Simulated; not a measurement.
## TiRe: what symmetry allows forces and stress to be

```
Ti Re
1.0
     3.05954    0.00000   -0.03118
     0.00000    3.02259    0.00000
    -0.03118    0.00000    3.04610
Ti Re
1 1
Direct
  0.49876 0.50000 0.49046
  0.00124 0.00000 0.00954
```

Method: DFT PBE, scalar-relativistic, plane waves, PAW.

Settings: cutoff 420 eV, Γ-centred mesh 12×12×12 on the computed 2-atom cell, Gaussian smearing of 0.10 eV; no spin polarisation.

This distorted cell has space group Pm, with 2 operations.

**Question.** Without a calculation: in which directions can each atom feel a force?

**Answer.** A force must be left unchanged by every operation that keeps its atom in place, so it lies in the space that those operations leave fixed. Atoms that the group maps onto each other feel forces of one size.
| atom | site symmetry | operations at the site | equivalent to atom | allowed force (Cartesian) |
| --- | --- | --- | --- | --- |
| Ti1 | m | 2 | 1 | in the plane normal to (0.00, 1.00, 0.00) |
| Re2 | m | 2 | 2 | in the plane normal to (0.00, 1.00, 0.00) |

That leaves 4 independent force components of 6, tied by 2 conditions that the forces sum to zero, so 2 remain. A relaxation in this cell that keeps the symmetry moves the atoms in these directions alone.

**Question.** And the stress tensor?

**Answer.** It must be invariant under the point group, which leaves 4 independent components: yz, xy vanish.

**Question.** Do the computed values obey this?

**Answer.** Yes. Forces (eV/Å):
```
Ti1  0.110  0.000  0.750
Re2 -0.110  0.000 -0.750
```

Stress (GPa, compression positive, xx yy zz yz xz xy): 18.14 21.47 18.76 0.00 2.00 0.00. The program imposes the same operations on density, forces and stress, so this confirms the analysis and is no independent test of the calculation.

Spin–orbit coupling is left out, which can shift energies with elements as heavy as these.

The PBE single point behind this (2 atoms in its input) took 25 s of wall time on one thread (processor not recorded). The program was a development build.
